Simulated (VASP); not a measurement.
Crystal: Li2Se.

```
Se Li
1.0
     0.00000    3.00250    3.00250
     3.00250    0.00000    3.00250
     3.00250    3.00250    0.00000
Se Li
1 2
Cartesian
  0.0000 0.0000 0.0000
  4.5038 4.5038 4.5038
  1.5012 1.5012 1.5012
```

```yaml
Program: VASP 6.6.1
Task: relaxation of cell and atoms
Functional: revPBE
Potentials_or_basis: VASP PAW PBE potentials, release 64 (Se, Li_sv)
Cutoff: 600 eV
k_mesh: 8 × 8 × 8
Occupations: fermi-dirac, width 0.05 eV
Spin: no spin polarisation
```

At the start: pressure 1.2 GPa; volume 18.05 Å³/atom.

Q: Where does the relaxation end?

A: Over 5 steps the energy falls by 2.3 meV/atom and the volume is 18.68 Å³/atom (+3.5 %); space group Fm-3m (No. 225, to 0.05 Å).

The path:
```csv
step,energy change (eV),largest force (eV/Å),pressure (GPa),volume (Å³)
1,0.0000,0.0000,1.16,54.14
2,-0.0054,0.0000,0.48,55.16
3,-0.0066,0.0000,0.16,55.76
4,-0.0054,0.0000,-0.52,56.96
5,-0.0068,0.0000,0.02,56.04
```

Final structure:
```yaml
crystal:
  lattice:
    - [0.00000, 3.03728, 3.03728]
    - [3.03728, 0.00000, 3.03728]
    - [3.03728, 3.03728, 0.00000]
  atoms:
    - { symbol: Se, position: [0.00000, 0.00000, 0.00000] }
    - { symbol: Li, position: [0.75000, 0.75000, 0.75000] }
    - { symbol: Li, position: [0.25000, 0.25000, 0.25000] }
```

Caveat: the cutoff is under 1.25 times the usual one of these potentials, so pressure, stress and relaxed cells hold a basis-set (Pulay) error; the PAW data sets were made with another functional, which shifts forces and pressure a little.

Run time: the revPBE cell relaxation behind this (3 atoms in its input) needed 1.7 min of wall time on one MPI rank of Intel Xeon Platinum 8375C (Ice Lake). Launch command: `mpirun -np 1 vasp_std > vasp.out`. The host was shared, so the time is rough.
